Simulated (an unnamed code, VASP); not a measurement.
**One calculation of SbPt, two programs**

Contents of INCAR:

```
SYSTEM = SbPt
PREC     = Accurate       ! precision mode
ENCUT    = 520            ! plane-wave cutoff, eV
EDIFF    = 1E-7           ! SCF threshold, eV
ISMEAR   = -1             ! smearing method
SIGMA    = 0.05           ! smearing width, eV
LREAL    = .False.        ! projectors in reciprocal space
LASPH    = .True.         ! aspherical terms in the spheres
NELM     = 60             ! most SCF steps
ALGO     = Normal         ! electronic algorithm
ISIF     = 2              ! what is computed and relaxed
LWAVE    = .False.        ! write WAVECAR
LCHARG   = .False.        ! write CHGCAR
GGA      = PS             ! functional
NBANDS   = 23             ! bands
```

KPOINTS

```
Automatic mesh
0
Gamma
  8 8 5
  0 0 0
```

POSCAR

```
SbPt
1.0
    4.0643174985      0.0000000000      0.0000000000
   -2.0321587492      3.5198022028      0.0000000000
    0.0000000000      0.0000000000      5.3960720186
Pt Sb
2 2
Direct
    0.0000000000      0.0000000000      0.5000000000
    0.0000000000      0.0000000000      0.0000000000
    0.6666666667      0.3333333333      0.7500000000
    0.3333333333      0.6666666667      0.2500000000
```

File input.yaml:

```yaml
crystal:
  lattice:
    - [4.0643174985, 0.0, 0.0]
    - [-2.0321587492, 3.5198022028, 0.0]
    - [0.0, 0.0, 5.3960720186]
  atoms:
    - { symbol: Pt, position: [0.0, 0.0, 0.5] }
    - { symbol: Pt, position: [0.0, 0.0, 0.0] }
    - { symbol: Sb, position: [0.6666666667, 0.3333333333, 0.75] }
    - { symbol: Sb, position: [0.3333333333, 0.6666666667, 0.25] }
hamiltonian:
  xc: pbesol
  pseudopotentials: { kind: paw }
kpoints:
  mp_grid: { grid: [8, 8, 5] }
scf:
  occupations: { method: fermi_dirac, width: 0.05 }
output:
  forces: true
  stress: true
  eigenvalues: true
```

Alike in both runs: task single point; functional PBEsol; k mesh 8 × 8 × 5; occupations fermi-dirac, width 0.05 eV; no spin polarisation.

|  | VASP | unnamed code |
| --- | --- | --- |
| version | VASP 6.6.1 | unnamed code |
| potentials or method | VASP PAW PBE potentials, release 64 (Pt, Sb) | unnamed-code PAW |
| plane-wave cutoff (eV) | 520 | 420 |
| valence electrons in the cell | 30 | 66 |

The unnamed code gave:

```
gap on the k mesh at the Fermi level (eV)       : none
pressure (GPa)                                  : 10.6
largest component of the traceless stress (GPa) : 0.15
```

Problem. Which values does VASP return?

Solution. gap on the k mesh at the Fermi level (eV): none; pressure (GPa): 10.4; largest component of the traceless stress (GPa): 0.13.

A gap of «none» marks a metal or a gap that the smearing closes. The functional is the same, so the differences come from potentials, cutoffs and numerics. The two sets of potentials don't hold the same shells in valence.

Caveats: the PAW data sets were made with another functional, which shifts forces and pressure a little (VASP); the PAW data sets come from PBE, with cores solved anew for the run's functional, which leaves a small shift of forces and pressure (unnamed code). Spin-orbit coupling is left out, which matters for the levels of Pt, Sb.

How long it took:

|  | VASP | unnamed code |
| --- | --- | --- |
| wall time | not given | 2.6 s |
| run on | 1 core | 2 threads |
| processor | Intel Xeon Platinum 8375C (Ice Lake) | Arm Neoverse V1 |
| launch command | `mpirun -np 1 vasp_std > vasp.out` | `dft run input.yaml --threads 2 --pin off --max-ram 5632MiB --backend cpu --events-out ev --progress --plain --runs-dir out` |

Each run was timed once on a host shared with other jobs, which can slow it. A time includes anything else that the run computed. The unnamed code was a development build. These times show the scale of the cost.
